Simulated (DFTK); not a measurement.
Here is a DFTK 0.8.2 calculation.

File run.jl:

```julia
using DFTK
using PseudoPotentialData
using Unitful, UnitfulAtomic
using LinearAlgebra, Printf
include("save.jl")
disable_threading()

# lattice vectors are the columns
lattice = austrip(1u"Å") * [           0.0        2.92585        2.92585;
                  2.92585            0.0        2.92585;
                  2.92585        2.92585            0.0]
symbols   = [:Hg, :S]
positions = [[0.0, 0.0, 0.0],
             [0.75, 0.75, 0.75]]
pseudopotentials = PseudoFamily("dojo.nc.sr.pbe.v0_4_1.standard.upf")
elements = Dict(s => ElementPsp(s, pseudopotentials) for s in unique(symbols))
atoms    = [elements[s] for s in symbols]

build_model(lattice, positions; symmetries=true) =
    model_DFT(lattice, atoms, positions;
              functionals=PBE(),
              temperature=austrip(0.05u"eV"),
              smearing=Smearing.FermiDirac(),
              symmetries)
Ecut  = 39.0  # hartree
kgrid = [8, 8, 8]
tol   = 1e-6
to_GPa = ustrip(uconvert(u"GPa", 1u"hartree/bohr^3"))

model = build_model(lattice, positions)
basis = PlaneWaveBasis(model; Ecut, kgrid)
display(basis)
scfres = self_consistent_field(basis;
                               tol,
                               nbandsalg=AdaptiveBands(model; n_bands_converge=18))
display(scfres.energies)
@printf "Fermi level: %.6f eV\n" ustrip(auconvert(u"eV", something(scfres.εF, NaN)))
forces = compute_forces_cart(scfres)
println("Forces (eV/Å)")
for (s, f) in zip(symbols, forces)
    @printf "%-3s %12.6f %12.6f %12.6f\n" s ustrip.(auconvert.(u"eV/Å", f))...
end
stress = compute_stresses_cart(scfres)
println("Stress (GPa)")
display(round.(stress * to_GPa; digits=4))
println("Levels at the first k-point (eV): ", round.(ustrip.(auconvert.(u"eV", scfres.eigenvalues[1][1:scfres.n_bands_converge])); digits=4))
save_scf!(scfres; forces, stress)
```

Potentials or basis: dojo.nc.sr.pbe.v0_4_1.standard.upf (PBE).

The run is started by

```bash
$ julia --threads=1 run.jl  # save.jl only writes the numbers to a file and isn't shown; printed stress counts tension as positive; times include loading and compiling
```

Task: Estimate the pressure.

Result: 4.2 GPa.

Task: What does it give for the band gap on the k mesh?

Result: None (metal or under the smearing width).

The run has no spin-orbit coupling, so splittings on Hg are missing.

Cost: a run of the PBE single point behind this (2 atoms in its input) needed 3 min on one thread of Intel Xeon Platinum 8488C (Sapphire Rapids). The host was shared with other jobs.
